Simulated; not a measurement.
# Mg3Ti (Pmm2): reference runs

Aim: a first look at Mg3Ti with PBE, on the cell as given and on a disturbed one.

Program: an electronic-structure code. These are calculated values, not measurements. Logs are shortened: lines on timing, memory, paths and dates and some standing lists are left out, and cuts for length are marked.

## (1) Starting point

The structure is orthorhombic, space group Pmm2 (No. 25). The conventional cell has a = 3.067 Å, b = 5.050 Å, c = 5.475 Å, α = 90.00°, β = 90.00°, γ = 90.00°. Ti (site symmetry mm2) has 2 Ti at 3.07 Å and 10 Mg at 3.07 to 3.15 Å as nearest neighbours. Mg (site symmetry mm2) is surrounded by 10 Mg at 3.03 to 3.25 Å and 2 Ti at 3.08 Å. Mg (site symmetry mm2) has 8 Mg at 3.03 to 3.25 Å and 4 Ti at 3.07 Å as nearest neighbours. Around Mg (site symmetry mm2) lie 8 Mg at 3.07 to 3.14 Å and 4 Ti at 3.12 to 3.15 Å.

The cell comes from a database or a generator and needn't be the stable form of this composition.

## (2) Single point, PBE

Contents of input.yaml:

```yaml
crystal:
  lattice:
    - [3.067404, 0.0, 0.0]
    - [0.0, 5.049574, 0.0]
    - [0.0, 0.0, 5.474637]
  atoms:
    - { symbol: Ti, position: [0.5, 0.0, 0.167295] }
    - { symbol: Mg, position: [0.5, 0.5, 0.845957] }
    - { symbol: Mg, position: [0.0, 0.5, 0.323003] }
    - { symbol: Mg, position: [0.0, 0.0, 0.663745] }
hamiltonian:
  xc: pbe
  pseudopotentials: { kind: paw }
kpoints:
  mp_grid: { grid: [9, 5, 5] }
scf:
  occupations: { method: fermi_dirac, width: 0.05 }
output:
  forces: true
  stress: true
  eigenvalues: true
```

Potentials or basis: built-in PAW.

Launch:

```sh
dft run input.yaml --threads 2 --pin off --max-ram 5120MiB --backend cpu --events-out ev --progress --plain --runs-dir out
```

What it wrote:

```text
Warning: RAYON_NUM_THREADS=2 ignored (pool sized by the plan → 2); use --threads N
Engine: dft, x86_64-unknown-linux-gnu
Pseudopotentials: kind: paw
Pseudopotential: Ti, paw, valence charge 12, recommended cutoff 420 eV (normal), Ti.paw
Pseudopotential: Mg, paw, valence charge 10, recommended cutoff 420 eV (normal), Mg.paw
Functional definition: PBE
  parameter kappa = 0.804
  parameter beta = 0.06672455060314922
  exchange = pbe_x(kappa = kappa, mu = beta*pi^2/3)
  correlation = pbe_c(beta = beta)
Crystal: 4 atoms, lattice volume = 84.797 Å³
Basis set: ecut = 420 eV, 1661 PW (Γ), exchange–correlation on 48×72×80 points (8 copies of the dense FFT grid, shifted against one another)
Bands: 26, of which v1, the nominal top of the filled ones, is band 21 counted from 1 (20 counted from 0)
Symmetry: 4 space group operations
Space group: Pmm2 (ITA 25), of the structure as read, at distance tolerance 4.4e-5 Å
k-points: 45 of 225 (time reversal used)
Non-local potential: Ti, projectors of the file, l = 0: 3, l = 1: 2, l = 2: 3, l = 3: 1
Non-local potential: Mg, projectors of the file, l = 0: 3, l = 1: 2, l = 2: 1
PAW form: soft (Blöchl's): semilocal exchange-correlation on the pseudo side does not see the compensation charge
PAW one-centre angular grid: Ti, 590 points (default); XC on 64 Gauss nodes
PAW one-centre angular grid: Mg, 110 points (default); XC on 64 Gauss nodes
Initial density: superposition of atomic densities (neutral atoms: chi_scale 0, normalization atom), corrected by the library's trained network
Initial wavefunctions: pseudopotential atomic-orbital guess
Functional: x = pbe(κ = 0.804, μ = 0.2195149727645171), c = pbe(β = 0.06672455060314922)
SCF iter   1: F=—  HF=-8270.317524 eV  |F-HF|=—  |Δ(HF+E_count)|=         —  Δρ=6.76e-3  dr2=8.05e-2  ethr=1.77e-3  ⟨swp⟩=5.8  Hψ=4682  notcnv=0
preconditioner: auto → Kerker (q_TF=auto, 2.427 Å⁻¹)  [metal: Δε(μ)=0.010 eV  Ē_g=3.546 eV  σ=0.050 eV  W_gap=0.05  n_scr=20 (ndim 8)  ℏωp=12.8 eV  f_vac=0.000  D(μ)=6.17/eV (n_scr^D=68)]
SCF iter   2: F=—  HF=-8270.310302 eV  |F-HF|=—  |Δ(HF+E_count)|=   7.22e-3  Δρ=2.95e-3  dr2=1.83e-2  ethr=1.92e-4  ⟨swp⟩=2.0  Hψ=1811  notcnv=0
SCF iter   3: F=—  HF=-8270.308514 eV  |F-HF|=—  |Δ(HF+E_count)|=   1.79e-3  Δρ=5.46e-4  dr2=6.10e-4  ethr=4.35e-5  ⟨swp⟩=1.9  Hψ=1254  notcnv=0
SCF iter   4: F=—  HF=-8270.308437 eV  |F-HF|=—  |Δ(HF+E_count)|=   7.77e-5  Δρ=2.24e-4  dr2=8.33e-5  ethr=1.45e-6  ⟨swp⟩=2.0  Hψ=1327  notcnv=0
SCF iter   5: F=—  HF=-8270.308378 eV  |F-HF|=—  |Δ(HF+E_count)|=   5.81e-5  Δρ=4.83e-5  dr2=3.32e-6  ethr=1.98e-7  ⟨swp⟩=2.0  Hψ=1486  notcnv=0
SCF iter   6: F=—  HF=-8270.308378 eV  |F-HF|=—  |Δ(HF+E_count)|=   7.95e-7  Δρ=1.49e-5  dr2=2.46e-7  ethr=7.91e-9  ⟨swp⟩=2.0  Hψ=1443  notcnv=0
SCF iter   7: F=-8270.308378 eV  HF=-8270.308378 eV  |F-HF|=1.93e-8  |Δ(HF+E_count)|=   5.63e-8  Δρ=6.76e-6  dr2=3.33e-8  ethr=2.38e-10  ⟨swp⟩=5.6  Hψ=4146  notcnv=0
SCF 1 converged in 7 iterations: F = -8270.308378 eV  dr2 = 3.33e-8
SCF converged after 7 iterations
Free energy (F): -8270.308378 eV
Harris-Foulkes:  -8270.308378 eV  (|F-HF|=1.93e-8)
Internal energy: -8270.257141 eV  (E = F + TS)
E sigma→0 (E₀):  -8270.282759 eV
Entropy (-TS):   -0.051237 eV (-12.809 meV/atom)
Fermi energy:    7.166787 eV
--- Per-component energies (eV) ---
  E_band       = -1247.004636
  E_kinetic    = 494.804175
  E_local      = -5721.643673  (includes V_loc(G=0)·N_el)
  E_nonlocal   = 296.372207
  E_hartree    = 2084.016539
  E_xc         = -181.947970
  E_vxc        = -230.845629  (∫ρ·V_xc dr)
  E_paw        = -1924.333939  (= ΣΔE_a)
  E_vpaw       = -253.724758  (= ΣTr[D̂ρ^β])
  E_aug_tail   = 0.000112  (compensation charges beyond the density's cutoff)
  E_ewald      = -3317.524592
  E_smearing   = -0.051237  (= −TS)
  E_closure    = -0.000000  (closes the sum)
  Σ components = -8270.308378   (vs F -8270.308378, Δ=0.00e0)
--- Forces (eV/Å), atoms counted from 1 ---
  atom   1  Ti     0.00000000     0.00000000    -0.02287682
  atom   2  Mg     0.00000000     0.00000000     0.03549433
  atom   3  Mg     0.00000000     0.00000000     0.02541112
  atom   4  Mg     0.00000000     0.00000000    -0.03801075
  max |Σ_I F_I| component: 1.79e-5 eV/Å
--- Stress (GPa, compression-positive) ---
       -0.267648       0.000000       0.000000
        0.000000      -1.289599       0.000000
        0.000000       0.000000       0.293424
  P = ⅓ Tr σ = -0.4213 GPa (-4.213 kbar)
--- Band table (eV; the first three rows and the last of 45) ---
  k-point 0: bands = ["-68.5960", "-68.1575", "-68.1340", "-49.9390", "-35.3542", "-35.3529", "-35.3319", "-34.9360", "-34.9107", "-34.9004", "-34.8872", "-34.8828", "-34.8512", "-26.2518", "-26.2194", "-25.9846", "0.4427", "4.6612", "5.4679", "5.9323", "6.0216", "7.0666", "7.5070", "8.8737", "8.9001", "9.8365"]
  k-point 1: bands = ["-68.5960", "-68.1575", "-68.1340", "-49.9390", "-35.3542", "-35.3527", "-35.3319", "-34.9362", "-34.9107", "-34.9004", "-34.8872", "-34.8828", "-34.8511", "-26.2518", "-26.2196", "-25.9846", "0.6493", "3.5659", "5.7189", "5.9985", "6.6159", "7.1780", "7.8227", "8.8748", "8.8939", "9.7397"]
  k-point 2: bands = ["-68.5960", "-68.1575", "-68.1340", "-49.9390", "-35.3542", "-35.3524", "-35.3319", "-34.9365", "-34.9107", "-34.9004", "-34.8872", "-34.8828", "-34.8510", "-26.2518", "-26.2200", "-25.9847", "1.2531", "2.2799", "5.9656", "6.0337", "6.9970", "7.3930", "7.8113", "8.8767", "8.8838", "9.4658"]
  k-point 44: bands = ["-68.5943", "-68.1558", "-68.1324", "-49.9192", "-35.3799", "-35.3501", "-35.3292", "-34.9347", "-34.9260", "-34.9128", "-34.9063", "-34.8825", "-34.8479", "-26.2315", "-26.1987", "-26.1818", "4.9054", "5.4455", "6.0589", "6.2592", "6.8227", "7.0963", "7.4234", "7.9080", "8.0647", "9.3947"]
```

Wall time 13 s (2 threads of Intel Xeon at 2.50GHz (Skylake/Cascade Lake), shared host); peak memory 0.43 GiB.

Results:

- Free energy: -8270.3084 eV
- Pressure: -0.4 GPa
- Largest force: 0.038 eV/Å
- Band gap on the k mesh: none (metal or under the smearing width)

Forces on the atoms (eV/Å):
```
Ti   0.000  0.000 -0.023
Mg   0.000  0.000  0.035
Mg   0.000  0.000  0.025
Mg   0.000  0.000 -0.038
```

## (3) Single point, PBE (atoms moved at random, drawn with an rms of 0.05 Å)

Contents of input.yaml:

```yaml
crystal:
  lattice:
    - [3.067404, 0.0, 0.0]
    - [0.0, 5.049574, 0.0]
    - [0.0, 0.0, 5.474637]
  atoms:
    - { symbol: Ti, position: [0.49585, 0.001728, 0.166621] }
    - { symbol: Mg, position: [0.494756, 0.501049, 0.842119] }
    - { symbol: Mg, position: [-0.0013, 0.493579, 0.325247] }
    - { symbol: Mg, position: [-0.003347, -0.002635, 0.671126] }
hamiltonian:
  xc: pbe
  pseudopotentials: { kind: paw }
kpoints:
  mp_grid: { grid: [9, 5, 5] }
scf:
  occupations: { method: fermi_dirac, width: 0.05 }
output:
  forces: true
  stress: true
  eigenvalues: true
```

Potentials or basis: built-in PAW.

Launch:

```sh
dft run input.yaml --threads 2 --pin off --max-ram 5120MiB --backend cpu --events-out ev --progress --plain --runs-dir out
```

Run time: 23 s. Hardware: 2 threads of Intel Xeon at 2.50GHz (Skylake/Cascade Lake), shared host; peak memory 0.53 GiB.

It converged, with:

```
Free energy            : -8270.2989 eV
Pressure               : -0.4 GPa
Largest force          : 0.185 eV/Å
Band gap on the k mesh : none (metal or under the smearing width)
```

Forces in eV/Å, atoms in the order of the input:
```
Ti   0.018 -0.122  0.087
Mg   0.014 -0.038  0.139
Mg  -0.023  0.121 -0.045
Mg  -0.009  0.039 -0.181
```

Stress tensor (GPa, compression positive):
```
-0.16 -0.01 -0.03
-0.01 -1.26  0.05
-0.03  0.05  0.10
```

Levels at points of the mesh, in eV from the Fermi level:
```csv
k point,band 18,band 19,band 20,band 21,band 22,band 23,band 24,band 25
"(0.00, 0.00, 0.00)",-2.49,-1.70,-1.25,-1.15,-0.10,0.33,1.70,1.73
```
